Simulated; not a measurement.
**Bands of Ti₂O**

```
Ti O
1.0
     2.95408    0.00000    0.00000
    -1.47704    2.55831    0.00000
     0.00000    0.00000    4.82234
Ti O
2 1
Cartesian
  0.0000 1.7055 3.5206
  1.4770 0.8528 1.3018
  0.0000 0.0000 0.0000
```

Atom numbers follow the list: Ti1, Ti2, O3.

The cell is the one relaxed in the Materials Project (mp-1215), not relaxed further here; entries there can be hypothetical.

These are results of an electronic-structure code, DFT, PBEsol, all-electron LAPW, scalar-relativistic, not measurements.

Settings: a Γ-centred 16×16×9 k mesh, Fermi–Dirac smearing of 0.05 eV, basis error target 1 meV/atom, no spin polarisation.

Points in fractions of the reciprocal vectors of this cell: Γ (0, 0, 0), M (0.5, 0, 0), K (0.333, 0.333, 0), A (0, 0, 0.5), L (0.5, 0, 0.5), H (0.333, 0.333, 0.5). The path joins them by straight lines in the order Γ–M–K–Γ–A–L–H–A–L; legs that retrace an earlier one aren't tabulated. Energies are in eV from the Fermi level.

Problem. Is there a gap?

Solution. none: bands cross the Fermi level, a metal.

Problem. List the levels between -8 and 0.5 eV at the symmetry points.

Solution. 
Γ: -7.62, -5.87 (×2), -3.75, -0.22, 0.18
M: -6.91, -6.34, -2.63, -1.29, -0.50
K: -7.49 (×2), -6.76, -1.79, -1.18 (×2)
A: -5.94 (×2), -1.81, -1.79, 0.15 (×2)
L: -6.93, -6.27, -1.63, -1.29, -0.55, -0.41
H: -7.55 (×2), -6.83, -1.38, -0.77 (×2)

The run behind this (3 atoms in its input) took 83 s of wall time on one thread (processor not recorded). The program was a development build.
